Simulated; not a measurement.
The system is CuNiAu.

```
Au Cu Ni
1.0
     2.74582    0.00000    0.00000
    -1.37291    2.37795    0.00000
     0.00000    0.00000    6.34098
Au Cu Ni
1 1 1
Direct
  0.33333 0.66667 0.99786
  0.00000 0.00000 0.35092
  0.66667 0.33333 0.65122
```

The cell comes from a database or a generator and needn't be the stable form of this composition.

Alike in all runs: program unnamed; functional PBEsol; potentials or basis built-in PAW; cutoff 420 eV (not typed: the program's choice for these potentials); k mesh 9 × 9 × 4; occupations fermi-dirac, width 0.05 eV.

Starts and where they ended:

```csv
start,free energy over the lowest (meV/atom),net moment (μB),site or absolute moments (μB),gap
"collinear spin, ferromagnetic start of up to 0.25 μB; fixed moment 0.4",0.7,0.40,Au +0.00; Cu +0.01; Ni +0.42,-
"collinear spin, ferromagnetic start of up to 0.5 μB; fixed moment 0.8",18.8,0.80,Au +0.04; Cu +0.06; Ni +0.70,-
"collinear spin, ferromagnetic start of up to 1.5 μB; fixed moment 2.4",416.7,2.40,Au +0.34; Cu +0.37; Ni +1.36,-
"collinear spin, ferromagnetic start of up to 1 μB; fixed moment 1.6",147.4,1.60,Au +0.16; Cu +0.20; Ni +1.09,-
"collinear spin, program default start; fixed moment 0",0.0,0.00,-,-
"collinear spin, ferromagnetic start of up to 0.75 μB; fixed moment 1.2",65.4,1.20,Au +0.09; Cu +0.12; Ni +0.91,-
"collinear spin, ferromagnetic start of up to 2 μB; fixed moment 3.2",843.9,3.20,Au +0.51; Cu +0.55; Ni +1.59,-
"collinear spin, ferromagnetic start of up to 1.25 μB; fixed moment 2",258.8,2.00,Au +0.24; Cu +0.29; Ni +1.24,-
```

All polarised runs hold their moment fixed, so the table maps the energy against it. A still lower state may exist.

Caveats: the total moment is fixed, so each spin has its own Fermi level.

Cost: 8 timed runs behind this (PBEsol single point; inputs of 3 atoms) needed 10 to 25 s of wall time each (median 21 s), on 2 threads of Intel Xeon at 2.5 GHz (Skylake/Cascade Lake). Launch command: `dft run input.yaml --threads 2 --pin off --max-ram 5632MiB --backend cpu --events-out ev --progress --plain --runs-dir out`. The hosts were shared, so the times are rough. The program was a development build.
